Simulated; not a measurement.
ScZn (Pm-3m); total moment held at 0.4 μB.

```xyz
2
Lattice="3.3500 0.0000 0.0000 0.0000 3.3500 0.0000 0.0000 0.0000 3.3500" Properties=species:S:1:pos:R:3 pbc="T T T"
Sc    0.0000    0.0000    0.0000
Zn    1.6750    1.6750    1.6750
```

The geometry is a structure as deposited in COD, held fixed and not relaxed.

Functional, mesh and filling: PBE, 10×10×10 k mesh, Fermi–Dirac smearing of 0.05 eV. AE-PAW is all-electron PAW on datasets made for the crystal. Site moments are integrated in spheres about the atoms. Start moments (μB): Sc1 0.4.

Iteration by iteration:

```csv
iteration,Harris–Foulkes energy less the last (meV),density residual (eV),M (μB),∫|m| (μB)
1,-196.347,6.7e-01,0.4000,0.4000
2,-43.395,2.5e-01,0.4000,0.4000
3,-5.606,5.2e-02,0.4000,0.4000
4,0.963,5.5e-03,0.4000,0.4000
5,0.889,2.1e-04,0.4000,0.4000
6,0.370,5.4e-05,0.4000,0.4000
7,0.003,1.7e-06,0.4000,0.4000
8,0.000,1.0e-07,0.4000,0.4000
9,0.000,1.5e-08,0.4000,0.4000
10,0.000,3.7e-10,0.4000,0.4000
11,0.000,4.9e-11,0.4000,0.4000
```

Site moments (μB): Sc1 0.21, Zn2 0.04. Cell moment 0.40 μB.

The runs typed with the search for lower states off end where their start leads. None of this fixes the real material's magnetic order: only patterns that fit the cell were computed, at zero temperature, with a functional that can overstate moments.

Time and hardware: the run behind this (2 atoms in its input) took 11 s on one thread of Arm Neoverse V1, with a peak memory of 0.5 GiB. The command was `dft run input.yaml --threads 1 --pin off --max-ram 3072MiB --backend cpu --events-out ev --progress --plain --runs-dir out`. The host was shared with other jobs. The program was a development build.
